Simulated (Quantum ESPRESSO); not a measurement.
# GdIn3 (Pm-3m) in Quantum ESPRESSO: settings compared, part 2 of 2

Quantum ESPRESSO 7.5. Earlier steps stand in the parts before.

## (3) Hubbard U by linear response, PBE+U, collinear spin, ferromagnetic start

pw.in

```
&CONTROL
  calculation = 'scf'
  prefix = 'pwscf'
  outdir = './tmp'
  pseudo_dir = './pseudo'
  tprnfor = .true.
  tstress = .true.
  disk_io = 'low'
/
&SYSTEM
  ibrav = 0
  nat = 4
  ntyp = 2
  ecutwfc = 55
  ecutrho = 440
  nbnd = 42
  occupations = 'smearing'
  smearing = 'mp'
  degauss = 0.00999582
  nspin = 2
  starting_magnetization(1) = 0.3889
  starting_magnetization(2) = 0
/
&ELECTRONS
  conv_thr = 8d-10
  electron_maxstep = 120
  mixing_beta = 0.3
/
ATOMIC_SPECIES
Gd   157.2500 Gd.paw.z_18.atompaw.wentzcovitch.v1.2.upf
In   114.8180 In.pbe-dn-rrkjus_psl.0.2.2.UPF
CELL_PARAMETERS angstrom
   4.6393402700    0.0000000000    0.0000000000
   0.0000000000    4.6393402700    0.0000000000
   0.0000000000    0.0000000000    4.6393402700
ATOMIC_POSITIONS crystal
Gd     0.0000000000    0.0000000000    0.0000000000
In     0.5000000000    0.5000000000    0.0000000000
In     0.0000000000    0.5000000000    0.5000000000
In     0.5000000000    0.0000000000    0.5000000000
K_POINTS automatic
4 4 4 0 0 0
HUBBARD {ortho-atomic}
U Gd-4f 8.0
```

scf2.in

```
&CONTROL
  calculation = 'scf'
  prefix = 'pwscf'
  outdir = './tmp'
  pseudo_dir = './pseudo'
  tprnfor = .true.
  tstress = .true.
  disk_io = 'low'
/
&SYSTEM
  ibrav = 0
  nat = 4
  ntyp = 2
  ecutwfc = 55
  ecutrho = 440
  nbnd = 42
  occupations = 'smearing'
  smearing = 'mp'
  degauss = 0.00999582
  nspin = 2
  starting_magnetization(1) = 0.3889
  starting_magnetization(2) = 0
/
&ELECTRONS
  conv_thr = 1d-13
  electron_maxstep = 120
  mixing_beta = 0.3
  startingpot = 'file'
  startingwfc = 'file'
/
ATOMIC_SPECIES
Gd   157.2500 Gd.paw.z_18.atompaw.wentzcovitch.v1.2.upf
In   114.8180 In.pbe-dn-rrkjus_psl.0.2.2.UPF
CELL_PARAMETERS angstrom
   4.6393402700    0.0000000000    0.0000000000
   0.0000000000    4.6393402700    0.0000000000
   0.0000000000    0.0000000000    4.6393402700
ATOMIC_POSITIONS crystal
Gd     0.0000000000    0.0000000000    0.0000000000
In     0.5000000000    0.5000000000    0.0000000000
In     0.0000000000    0.5000000000    0.5000000000
In     0.5000000000    0.0000000000    0.5000000000
K_POINTS automatic
4 4 4 0 0 0
HUBBARD {ortho-atomic}
U Gd-4f 8.0
```

hp.in

```
&INPUTHP
  prefix = 'pwscf'
  outdir = './tmp'
  nq1 = 1
  nq2 = 1
  nq3 = 1
  conv_thr_chi = 1d-06
  niter_max = 80
  iverbosity = 1
  alpha_mix(1) = 0.15
/
```

Potentials or basis: SSSP 1.3 efficiency PBE.

Launch:

```bash
OMP_NUM_THREADS=1 pw.x -in pw.in > pw.out
OMP_NUM_THREADS=1 pw.x -in scf2.in > scf2.out
OMP_NUM_THREADS=1 hp.x -in hp.in > hp.out
```

pw.out:

```text
This program is part of the open-source Quantum ESPRESSO suite
     for quantum simulation of materials; please cite
         "P. Giannozzi et al., J. Phys.:Condens. Matter 21 395502 (2009);
         "P. Giannozzi et al., J. Phys.:Condens. Matter 29 465901 (2017);
         "P. Giannozzi et al., J. Chem. Phys. 152 154105 (2020);
     in publications or presentations arising from this work. More details at

     file Gd.paw.z_18.atompaw.wentzcovitch.v1.2.upf: wavefunction(s)  6S 0P 5D 0D 4F 0F renormalized
     file In.pbe-dn-rrkjus_psl.0.2.2.UPF: wavefunction(s)  5S renormalized
     Message from routine setup:
     using ibrav=0 with symmetry is DISCOURAGED, use correct ibrav instead

     G-vector sticks info
     --------------------
     sticks:   dense  smooth     PW     G-vecs:    dense   smooth      PW
     Sum        2701    1353    401               105015    37193    5887

     Using Slab Decomposition

     bravais-lattice index     =            0
     lattice parameter (alat)  =       8.7671  a.u.
     unit-cell volume          =     673.8532 (a.u.)^3
     number of atoms/cell      =            4
     number of atomic types    =            2
     number of electrons       =        57.00
     number of Kohn-Sham states=           42
     kinetic-energy cutoff     =      55.0000  Ry
     charge density cutoff     =     440.0000  Ry
     scf convergence threshold =      8.0E-10
     mixing beta               =       0.3000
     number of iterations used =            8  plain     mixing
     Exchange-correlation= PBE
                           (   1   4   3   4   0   0   0)
     Hubbard projectors: ortho-atomic
     Hubbard parameters of DFT+U (Dudarev formulation) in eV:
     U(Gd-4f) =  8.0000

     Internal variables: lda_plus_u =T, lda_plus_u_kind = 0

     Internal variables: orbital_resolved =F, hub_pot_fix =F, apply_U = F

     celldm(1)=   8.767083  celldm(2)=   0.000000  celldm(3)=   0.000000
     celldm(4)=   0.000000  celldm(5)=   0.000000  celldm(6)=   0.000000

     crystal axes: (cart. coord. in units of alat)
               a(1) = (   1.000000   0.000000   0.000000 )
               a(2) = (   0.000000   1.000000   0.000000 )
               a(3) = (   0.000000   0.000000   1.000000 )

     reciprocal axes: (cart. coord. in units 2 pi/alat)
               b(1) = (  1.000000  0.000000  0.000000 )
               b(2) = (  0.000000  1.000000  0.000000 )
               b(3) = (  0.000000  0.000000  1.000000 )

     PseudoPot. # 1 for Gd read from file:
     Gd.paw.z_18.atompaw.wentzcovitch.v1.2.upf
     Pseudo is Projector augmented-wave + core cor, Zval = 18.0
     Generated using ATOMPAW code
     Shape of augmentation charge: BESSEL
     Using radial grid of 1110 points,  8 beta functions with:
                l(1) =   0
                l(2) =   0
                l(3) =   1
                l(4) =   1
                l(5) =   2
                l(6) =   2
                l(7) =   3
                l(8) =   3
     Q(r) pseudized with 0 coefficients

     PseudoPot. # 2 for In read from file:
     In.pbe-dn-rrkjus_psl.0.2.2.UPF
     Pseudo is Ultrasoft + core correction, Zval = 13.0
     Generated using "atomic" code by A. Dal Corso  v.5.0.99 svn rev. 10869
     Using radial grid of 1241 points,  6 beta functions with:
                l(1) =   0
                l(2) =   0
                l(3) =   1
                l(4) =   1
                l(5) =   2
                l(6) =   2
     Q(r) pseudized with 0 coefficients

     atomic species   valence    mass     pseudopotential
     Gd               18.00   157.25000     Gd( 1.00)
     In               13.00   114.81800     In( 1.00)

     Starting magnetic structure
[... 143 lines left out ...]

     Davidson diagonalization with overlap
     ethr =  5.32E-04,  avg # of iterations =  3.6

     total energy              =   -1118.50356568 Ry
     estimated scf accuracy    <       0.31132738 Ry
[... 104 lines left out ...]
     iteration # 12     ecut=    55.00 Ry     beta= 0.30
     Davidson diagonalization with overlap
     ethr =  3.50E-12,  avg # of iterations =  5.1

     Magnetic moment per site  (integrated on atomic sphere of radius R)
     atom   1 (R=0.292)  charge= 16.0460  magn=  7.1674
     atom   2 (R=0.292)  charge= 11.8684  magn= -0.0026
     atom   3 (R=0.292)  charge= 11.8684  magn= -0.0026
     atom   4 (R=0.292)  charge= 11.8684  magn= -0.0026

     End of self-consistent calculation

     =================== HUBBARD OCCUPATIONS ===================
     ------------------------ ATOM    1 ------------------------
     Tr[ns(  1)] (up, down, total) =   6.98337  0.01163  6.99500
     Atomic magnetic moment for atom   1 =   6.97175
     SPIN  1
     eigenvalues:
       0.996  0.996  0.996  0.999  0.999  0.999  1.000
     eigenvectors (columns):
       0.071  0.954  0.291 -0.000 -0.000  0.000 -0.000
      -0.585  0.091 -0.156 -0.353  0.017  0.707 -0.000
      -0.175 -0.159  0.565 -0.118 -0.781 -0.041 -0.000
       0.000 -0.000 -0.000 -0.882  0.157 -0.444 -0.000
       0.000 -0.000  0.000 -0.000 -0.000 -0.000  1.000
       0.755 -0.118  0.201 -0.273  0.013  0.548 -0.000
      -0.226 -0.206  0.729  0.092  0.605  0.031 -0.000
     occupation matrix ns (before diag.):
[... 14 lines left out ...]
      -0.000  0.000 -0.000  0.000  0.965 -0.096 -0.243
      -1.000 -0.000 -0.000  0.000 -0.000  0.000 -0.000
      -0.000  0.741 -0.124 -0.245  0.140 -0.088  0.590
      -0.000 -0.263 -0.116 -0.737 -0.078 -0.603 -0.071
     occupation matrix ns (before diag.):
       0.001  0.000  0.000  0.000 -0.000  0.000  0.000
       0.000  0.002  0.000 -0.000 -0.000  0.000 -0.000
       0.000  0.000  0.002  0.000 -0.000 -0.000 -0.000
       0.000 -0.000  0.000  0.002 -0.000 -0.000  0.000
      -0.000 -0.000 -0.000 -0.000  0.001 -0.000 -0.000
       0.000  0.000 -0.000 -0.000 -0.000  0.002  0.000
       0.000 -0.000 -0.000  0.000 -0.000  0.000  0.002

     Number of occupied Hubbard levels =    6.9950

 ------ SPIN UP ------------

          k = 0.0000 0.0000 0.0000 (  4697 PWs)   bands (ev):

   -33.4772 -10.8070 -10.8070 -10.8070  -2.4985  -2.4985  -2.4985  -2.4980
    -2.3232  -2.3232  -2.1863  -2.1863  -2.1863  -2.0904  -2.0904  -1.9485
    -1.9194  -1.9194  -1.9194   2.9131   2.9131   2.9131   2.9176   2.9663
     2.9663   2.9663   3.0478   9.2686   9.2686  10.8213  10.8213  10.8213
    13.9453  13.9453  13.9453  14.9037  15.6217  15.6217  16.2521  16.2521
    16.2521  19.1710
[... 66 lines left out ...]
   -33.4757 -10.8372 -10.8372 -10.8221  -2.3546  -2.3546  -2.3490  -2.3449
    -2.2928  -2.2928  -2.2615  -2.1811  -2.1600  -2.1545  -2.1545  -2.1358
    -2.0049  -1.9964  -1.9964   2.9110   2.9170   2.9170   2.9381   2.9576
     2.9717   2.9717   6.2935   7.0550   7.0550   9.1040  10.5726  10.7454
    10.7454  14.4293  14.6643  15.8734  15.8734  16.1437  16.1859  18.1593
    19.7629  19.7629

          k =-0.5000-0.5000-0.5000 (  4680 PWs)   bands (ev):

   -33.4755 -10.8330 -10.8330 -10.8330  -2.3955  -2.3801  -2.3801  -2.3801
    -2.3130  -2.3130  -2.3130  -2.1528  -2.1528  -2.1528  -2.1343  -2.1343
    -1.9517  -1.9517  -1.9517   2.9088   2.9269   2.9269   2.9269   2.9671
     2.9671   2.9671   7.2525   7.2525   7.2525   8.6926  10.0405  10.0405
    10.0405  13.9643  14.9042  14.9042  16.3317  16.3317  16.3317  20.8188
    20.8188  20.8188

 ------ SPIN DOWN ----------

          k = 0.0000 0.0000 0.0000 (  4697 PWs)   bands (ev):

   -30.2932  -8.4926  -8.4926  -8.4926  -2.5016  -2.5016  -2.5016  -2.4996
    -2.3263  -2.3263  -2.1850  -2.1850  -2.1850  -2.0927  -2.0927  -1.9520
    -1.9228  -1.9228  -1.9228   3.1228   9.4093   9.4093  10.8889  10.8889
    10.8889  14.7922  14.7922  14.7922  15.1950  15.6199  15.6199  15.6199
    16.2021  16.2021  16.2068  16.2440  16.2440  16.2440  16.9399  16.9399
    16.9399  19.3688
[... 66 lines left out ...]
   -30.2910  -8.5379  -8.5379  -8.5173  -2.3586  -2.3586  -2.3519  -2.3331
    -2.2963  -2.2963  -2.2657  -2.1824  -2.1552  -2.1536  -2.1536  -2.1285
    -2.0085  -1.9988  -1.9988   6.3406   7.1378   7.1378   9.3324  10.5754
    10.9958  10.9958  15.1959  15.5730  15.8981  15.8981  16.1587  16.1587
    16.1835  16.1985  16.2336  16.7756  16.7756  16.8861  17.0283  18.2386
    20.2195  20.2195

          k =-0.5000-0.5000-0.5000 (  4680 PWs)   bands (ev):

   -30.2906  -8.5306  -8.5306  -8.5306  -2.3877  -2.3845  -2.3845  -2.3845
    -2.3173  -2.3173  -2.3173  -2.1540  -2.1540  -2.1540  -2.1332  -2.1332
    -1.9552  -1.9552  -1.9552   7.3342   7.3342   7.3342   8.6472  10.2318
    10.2318  10.2318  14.5516  15.8940  15.8940  16.1312  16.1312  16.1312
    16.1685  16.1685  16.1685  16.2560  17.3215  17.3215  17.3215  21.0198
    21.0199  21.0199

     the Fermi energy is    12.3130 ev

!    total energy              =   -1118.64098032 Ry
     estimated scf accuracy    <          2.0E-10 Ry
     smearing contrib. (-TS)   =      -0.00010435 Ry
     internal energy E=F+TS    =   -1118.64087597 Ry

     The total energy is F=E-TS. E is the sum of the following terms:
     one-electron contribution =    -213.61627251 Ry
     hartree contribution      =     156.80873508 Ry
     xc contribution           =    -166.67543159 Ry
     ewald contribution        =    -429.59915853 Ry
     Hubbard energy            =       0.00828222 Ry
     one-center paw contrib.   =    -465.56703064 Ry

     total magnetization       =     7.28 Bohr mag/cell
     absolute magnetization    =     7.36 Bohr mag/cell

     convergence has been achieved in  12 iterations

     Forces acting on atoms (cartesian axes, Ry/au):

     atom    1 type  1   force =     0.00000000    0.00000000    0.00000000
     atom    2 type  2   force =     0.00000000    0.00000000    0.00000000
     atom    3 type  2   force =     0.00000000    0.00000000    0.00000000
     atom    4 type  2   force =     0.00000000    0.00000000    0.00000000

     Total force =     0.000000     Total SCF correction =     0.000000

     Computing stress (Cartesian axis) and pressure

          total   stress  (Ry/bohr**3)                   (kbar)     P=       -3.80
  -0.00002582   0.00000000   0.00000000           -3.80        0.00        0.00
   0.00000000  -0.00002582   0.00000000            0.00       -3.80        0.00
   0.00000000   0.00000000  -0.00002582            0.00        0.00       -3.80

=------------------------------------------------------------------------------=
   JOB DONE.
=------------------------------------------------------------------------------=
```

Wall time 14 min (1 thread of Intel Xeon at 2.70GHz, shared host); peak memory 1.1 GiB.

Results:

* Free energy: -15219.8859 eV
* Pressure: -0.4 GPa
* Band gap on the k mesh: none (metal or under the smearing width)
* Net moment: 7.28 μB per cell
* Absolute moment: 7.36 μB per cell
* Site moments: Gd +7.17; In -0.00 μB
* Valence electrons inside the program's atomic spheres: Gd 16.05; In 11.87
* Hubbard U from linear response: 0.49 eV

Eigenvalues of the final occupation matrices:
| site | spin | trace | eigenvalues |
| --- | --- | --- | --- |
| Gd 1 4f | 1 | 6.98 | 1.00 1.00 1.00 1.00 1.00 1.00 1.00 |
| Gd 1 4f | 2 | 0.01 | 0.00 0.00 0.00 0.00 0.00 0.00 0.00 |

Hubbard U from linear response:
```csv
site,manifold,U (eV)
1,Gd-4f,0.49
```
On the first site the bare response is -0.005 and the screened one -0.005 eV⁻¹.

Caveat: the k mesh is coarse; the computed U isn't converged in cell size; spin-orbit coupling is left out, which moves the levels of the heavy elements.
